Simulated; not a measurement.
The cell comes from COD entry 1010134, which wasn't checked; take it as a given geometry. It is an old determination, and later ones may differ.

A run of the program printed the following.

```
Si: projections on atomic orbitals take those of the free atom 1s2 2s2 2p6 3s2 3p2, of charge +0.00 (hamiltonian.pseudopotentials.projection_atoms)
F: projections on atomic orbitals take those of the free atom 1s2 2s2 2p5, of charge +0.00 (hamiltonian.pseudopotentials.projection_atoms)
LAPW: plane waves up to 12.270 Å⁻¹, error target 1.0e-3 eV per atom; small_component_spin mean_spin; F in spheres of 0.789 Å, 9 of its electrons in bands, Dirac shells []; Si in spheres of 0.823 Å, 12 of its electrons in bands, Dirac shells []
Engine: dft
Pseudopotentials: kind: all_electron
Pseudopotential: Si, LAPW, valence charge 12, Koelling and Harmon's equation, gaussian nucleus
Pseudopotential: F, LAPW, valence charge 9, Koelling and Harmon's equation, gaussian nucleus
Functional definition: PBE
  parameter kappa = 0.804
  parameter beta = 0.06672455060314922
  exchange = pbe_x(kappa = kappa, mu = beta*pi^2/3)
  correlation = pbe_c(beta = beta)
Crystal: 5 atoms, lattice volume = 79.170 Å³
Basis set: ecut = 573.5646173846482 eV, 2491 PW (Γ), exchange–correlation at level 2
Bands: 29, of which v1, the nominal top of the filled ones, is band 24 counted from 1 (23 counted from 0)
Symmetry: 24 space group operations
Space group: I-43m (ITA 217), of the structure as read, at distance tolerance 4.3e-5 Å
k-points: 20 of 343 (time reversal used)
Non-local potential: Si, projectors of the file, none
Non-local potential: F, projectors of the file, none
Initial density: superposition of atomic densities (chi_scale 0.1, normalization cell, long waves kept (reshape's long-wave potential 0.14 eV rms))
Initial wavefunctions: plane waves of lowest kinetic energy (no species holds an atomic orbital)
Functional: x = pbe(κ = 0.804, μ = 0.2195149727645171), c = pbe(β = 0.06672455060314922)
iter 1 solved again at ethr=9.83e-3 eV; its pass at ethr=1.00e-1 eV (dr2=4.72e0 eV) is discarded
SCF iter   1: F=—  HF=-18774.006635 eV  |F-HF|=—  |Δ(HF+E_count)|=         —  Δρ=7.81e-2  dr2=4.65e0  ethr=9.83e-3  ⟨swp⟩=2.0  Hψ=3912  notcnv=0
preconditioner: auto → Resta (q_TF=auto, 2.510 Å⁻¹)  ε∞=2.4  [insulator: Δε(μ)=8.828 eV  Ē_g=19.661 eV  σ=0.020 eV  W_gap=1.00  n_scr=18 (ndim 8)  ℏωp=23.6 eV  f_vac=0.292  D(μ)=0.00/eV (n_scr^D=0)  ε∞_Penn≈2.4]
iter 2 solved again at ethr=3.49e-4 eV; its pass at ethr=9.68e-3 eV (dr2=1.67e-1 eV) is discarded
SCF iter   2: F=—  HF=-18772.013768 eV  |F-HF|=—  |Δ(HF+E_count)|=    1.99e0  Δρ=2.04e-2  dr2=1.68e-1  ethr=3.49e-4  ⟨swp⟩=2.3  Hψ=3158  notcnv=0
SCF iter   3: F=—  HF=-18771.944394 eV  |F-HF|=—  |Δ(HF+E_count)|=         —  Δρ=1.59e-2  dr2=1.73e-1  ethr=3.49e-4  ⟨swp⟩=3.0  Hψ=1837  notcnv=0
the basis was enlarged: its passes take 554.1 KiB over the memory plan, 2 of 2 planned eigensolver slots
SCF iter   4: F=—  HF=-18771.953391 eV  |F-HF|=—  |Δ(HF+E_count)|=   9.00e-3  Δρ=3.52e-3  dr2=7.30e-3  ethr=3.49e-4  ⟨swp⟩=3.0  Hψ=1826  notcnv=0
SCF iter   5: F=—  HF=-18771.956438 eV  |F-HF|=—  |Δ(HF+E_count)|=   3.05e-3  Δρ=5.83e-4  dr2=2.05e-4  ethr=1.52e-5  ⟨swp⟩=2.1  Hψ=1764  notcnv=0
SCF iter   6: F=—  HF=-18771.956630 eV  |F-HF|=—  |Δ(HF+E_count)|=   1.92e-4  Δρ=8.17e-5  dr2=5.46e-6  ethr=4.26e-7  ⟨swp⟩=3.0  Hψ=1849  notcnv=0
SCF iter   7: F=—  HF=-18771.956637 eV  |F-HF|=—  |Δ(HF+E_count)|=   6.90e-6  Δρ=9.21e-6  dr2=6.04e-8  ethr=1.14e-8  ⟨swp⟩=3.0  Hψ=1841  notcnv=0
SCF iter   8: F=-18771.956637 eV  HF=-18771.956637 eV  |F-HF|=5.80e-9  |Δ(HF+E_count)|=   2.05e-8  Δρ=2.39e-6  dr2=4.89e-9  ethr=1.26e-10  ⟨swp⟩=3.0  Hψ=1888  notcnv=0
SCF 1 converged in 8 iterations: F = -18771.956637 eV  dr2 = 4.89e-9
NSCF: frozen V_eff on 99 k-points
SCF converged after 8 iterations
Free energy (F): -18771.956637 eV
Harris-Foulkes:  -18771.956637 eV  (|F-HF|=5.80e-9)
Internal energy: -18771.956637 eV  (E = F + TS)
E sigma→0 (E₀):  -18771.956637 eV
Fermi energy:    1.073376 eV
--- Per-component energies (eV) ---
  E_band       = -6333.114931
  E_kinetic    = 18778.567020
  E_xc         = -1701.002359
  E_electrostatic = -35849.521297  (all electrons and nuclei)
  E_smearing   = -0.000000  (= −TS)
  E_closure    = 0.000000  (closes the sum)
  E_atoms      = -18743.585075  (free atoms, spherical and without spin; not in F)
  Σ components = -18771.956637   (vs F -18771.956637, Δ=0.00e0)
  Basis errors (estimates in eV, not in F): energy 5.6e-4 per atom: plane waves 5.1e-4 (3.2e-4 summed), levels above the bands 1.6e-224, relativity 9.9e-8, radial functions 4.7e-5, core shells 1.7e-10; eigenvalues (radial functions only) 7.7e-6; not estimated: angular momenta, meshes, grids; target (lapw.basis_error) 1.0e-3; muffin-tin radii F 0.789 Å, Si 0.823 Å
--- Forces (eV/Å), atoms counted from 1 ---
  atom   1  Si     0.00000000     0.00000000    -0.00000000
  atom   2  F     -0.74950478    -0.74950478    -0.74950478
  atom   3  F     -0.74950478     0.74950478     0.74950478
  atom   4  F      0.74950478     0.74950478    -0.74950478
  atom   5  F      0.74950478    -0.74950478     0.74950478
  max |Σ_I F_I| component: 5.55e-16 eV/Å
--- Stress (GPa, compression-positive) ---
       -4.261289      -0.000000       0.000000
       -0.000000      -4.261289      -0.000000
        0.000000      -0.000000      -4.261289
  P = ⅓ Tr σ = -4.2613 GPa (-42.613 kbar)
--- Band table (eV; the first three rows and the last of 20) ---
  k-point 0: bands = ["-654.1107", "-654.1107", "-654.1107", "-654.1107", "-134.1970", "-90.2655", "-90.2655", "-90.2655", "-23.8838", "-22.8778", "-22.8778", "-22.8778", "-7.3094", "-5.9753", "-5.9753", "-5.9753", "-3.5632", "-3.5632", "-3.4034", "-3.4034", "-3.4034", "-3.3036", "-3.3036", "-3.3036", "4.7339", "10.6998", "10.6998", "10.6998", "10.7221"]
  k-point 1: bands = ["-654.1107", "-654.1107", "-654.1107", "-654.1107", "-134.1970", "-90.2655", "-90.2654", "-90.2654", "-23.8586", "-22.8961", "-22.8883", "-22.8783", "-7.3928", "-5.9858", "-5.9252", "-5.8076", "-3.7290", "-3.6663", "-3.5589", "-3.4475", "-3.4375", "-3.2411", "-3.1976", "-3.1230", "5.0299", "10.3582", "10.5249", "10.6575", "10.8203"]
  k-point 2: bands = ["-654.1107", "-654.1107", "-654.1107", "-654.1107", "-134.1970", "-90.2655", "-90.2654", "-90.2654", "-23.7970", "-22.9436", "-22.9105", "-22.8795", "-7.5301", "-6.0081", "-5.7887", "-5.4677", "-3.9587", "-3.8903", "-3.8038", "-3.5327", "-3.4785", "-3.1526", "-3.0379", "-2.9128", "5.7935", "9.5939", "10.1227", "10.5530", "11.0199"]
  k-point 19: bands = ["-654.1107", "-654.1107", "-654.1107", "-654.1107", "-134.1970", "-90.2655", "-90.2654", "-90.2654", "-23.6029", "-22.9842", "-22.9842", "-22.9816", "-7.8503", "-5.2600", "-5.2600", "-5.2194", "-4.4858", "-4.4726", "-4.0353", "-4.0329", "-4.0329", "-2.6598", "-2.6598", "-2.6489", "8.0259", "8.9278", "8.9278", "9.1494", "11.2902"]
--- Löwdin populations: 5 sites ---
  site symbol       q [e]
     0     Si     11.9637
     1      F      9.4375
     2      F      9.4375
     3      F      9.4375
     4      F      9.4375
  spilling = 0.005727 (of n_electrons = 50.000000)
```

The cell and starting positions:

```
CELL_PARAMETERS angstrom
-2.70500 2.70500 2.70500
2.70500 -2.70500 2.70500
2.70500 2.70500 -2.70500
ATOMIC_POSITIONS crystal
Si 0.00000 0.00000 0.00000
F 0.34400 0.34400 0.34400
F 0.65600 0.00000 0.00000
F 0.00000 0.00000 0.65600
F 0.00000 0.65600 0.00000
```

Parts of the input that the log doesn't repeat:

```yaml
  band_path:
    path:
      - [0.0, 0.0, 0.0]
      - [0.5, -0.5, 0.5]
      - [0.0, 0.0, 0.5]
      - [0.0, 0.0, 0.0]
      - [0.25, 0.25, 0.25]
      - [0.5, -0.5, 0.5]
      - [0.25, 0.25, 0.25]
      - [0.0, 0.0, 0.5]
    npoints: 14
output:
  forces: true
  stress: true
  eigenvalues: true
  fatbands: true
  populations: true
  dos: { projected: true, de: 0.2, e_range: [-14, 8] }
```

**Question.** Write the input that produced this log.

**Answer.** 
```yaml
crystal:
  lattice:
    - [-2.705, 2.705, 2.705]
    - [2.705, -2.705, 2.705]
    - [2.705, 2.705, -2.705]
  atoms:
    - { symbol: Si, position: [0.0, 0.0, 0.0] }
    - { symbol: F, position: [0.344, 0.344, 0.344] }
    - { symbol: F, position: [0.656, 0.0, 0.0] }
    - { symbol: F, position: [0.0, 0.0, 0.656] }
    - { symbol: F, position: [0.0, 0.656, 0.0] }
kpoints:
  mp_grid: { grid: [7, 7, 7] }
  band_path:
    path:
      - [0.0, 0.0, 0.0]
      - [0.5, -0.5, 0.5]
      - [0.0, 0.0, 0.5]
      - [0.0, 0.0, 0.0]
      - [0.25, 0.25, 0.25]
      - [0.5, -0.5, 0.5]
      - [0.25, 0.25, 0.25]
      - [0.0, 0.0, 0.5]
    npoints: 14
scf:
  occupations: { method: fermi_dirac, width: 0.02 }
hamiltonian:
  xc: pbe
  pseudopotentials: { kind: all_electron, lapw: { basis_error: 0.001 } }
output:
  forces: true
  stress: true
  eigenvalues: true
  fatbands: true
  populations: true
  dos: { projected: true, de: 0.2, e_range: [-14, 8] }
```
This is the input that was run; digits and keys that the log doesn't show could differ in an equivalent one.

The run behind this (5 atoms in its input) took 97 s of wall time on 2 threads of Arm Neoverse V1, with a peak memory of 0.51 GiB. The command was `dft run input.yaml --threads 2 --pin off --max-ram 6144MiB --backend cpu --events-out ev --progress --plain --runs-dir out`. The host was shared with other jobs. The program was a development build.
